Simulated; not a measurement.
The system is BeSe.

```
Se Be
1.0
     0.00000    2.53500    2.53500
     2.53500    0.00000    2.53500
     2.53500    2.53500    0.00000
Se Be
1 1
Direct
  0.75000 0.75000 0.75000
  0.00000 0.00000 0.00000
```

Base run:

| Item | Value |
| --- | --- |
| Program | unnamed code |
| Functional | PBEsol |
| Potentials or basis | all-electron LAPW, scalar-relativistic |
| Cutoff | 258 eV (chosen from the basis error) |
| Basis error allowed | 0.001 eV/atom |
| k mesh | 7 × 7 × 7 |
| Occupations | fermi-dirac, width 0.05 eV |
| Spin | no spin polarisation |

Its results: band gap on the k mesh 2.53 eV, indirect (least direct gap 4.54 eV); pressure 2.9 GPa.

Problem. The run is repeated on the same cell with these changes: functional from PBEsol to PBE; k mesh from 7 × 7 × 7 to 9 × 9 × 9. What comes out?

Solution. Band gap on the k mesh 2.62 eV, indirect (least direct gap 4.70 eV); pressure 5.4 GPa.

Several settings changed at once, so the effect can't be laid on one alone.

Caveats: the mesh misses the band edges, which the band path finds closer together (some runs); an odd mesh through Γ misses points on the zone boundary, where band edges often lie (some runs).

Wall-clock times with 2 atoms in the input: PBEsol band structure, 7.5 s on one thread of Arm Neoverse V2; PBE single point, 14 s on one thread of Intel Xeon at 2.5 GHz (Skylake/Cascade Lake). The times give a sense of scale, and aren't a controlled comparison. The hosts were shared, and the program was a development build.
